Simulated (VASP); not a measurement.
Runs of VASP 6.6.1 on ZrSeS. The structure is trigonal, space group P3m1 (No. 156). Conventional cell: a = 3.750 Å, b = 3.750 Å, c = 6.235 Å, α = 90.00°, β = 90.00°, γ = 120.00°. Zr (site symmetry 3m) is surrounded by 3 S at 2.57 Å and 3 Se at 2.70 Å. Around Se (site symmetry 3m) lie 3 Zr at 2.70 Å. S (site symmetry 3m) is surrounded by 3 Zr at 2.57 Å. The cell comes from a database or a generator and needn't be the stable form of this composition.

| task | cell | k mesh | cutoff (eV) | gap on the mesh (eV) | pressure (GPa) | relaxed volume (Å³/atom) | largest force (eV/Å) |
| --- | --- | --- | --- | --- | --- | --- | --- |
| relaxation of cell and atoms | relaxed | 9 × 9 × 6 | 600 | 0.68 | 0.0 | 27.36 | 0.01 |
| single point | P3m1, 27.46 Å³/atom | 9 × 9 × 6 | 520 | 0.69 | 0.0 | - | 0.02 |
| relaxation of cell and atoms | relaxed | 9 × 9 × 4 | 600 | 0.68 | 0.0 | (a) | 0.01 |
| single point | P3m1, 27.46 Å³/atom | 9 × 9 × 4 | 520 | 0.69 | 0.0 | - | 0.02 |

Alike in all rows: level PBE; potentials or basis VASP PAW PBE potentials, release 64 (Zr_sv, Se, S); no spin polarisation; smearing gaussian 0.02 eV.

Q: Estimate the missing entries.

A: (a) 27.48.

Caveats: an odd mesh through Γ misses points on the zone boundary, where band edges often lie; this functional lacks dispersion, which binds the layers, so the pressure and a relaxed spacing across them are unreliable.

A k mesh can miss the band edges, and the runs leave out spin-orbit coupling on Se, Zr.

Wall time of the runs with 3 atoms in the input: PBE single point (2 runs), 39 to 54 s each; PBE cell relaxation (2 runs), 99 s to 7.7 min each. They ran on one MPI rank of AMD EPYC 9R45 (Zen 5). Launch command: `mpirun -np 1 vasp_std > vasp.out`. The times give a sense of scale, and aren't a controlled comparison. The hosts were shared with other jobs.
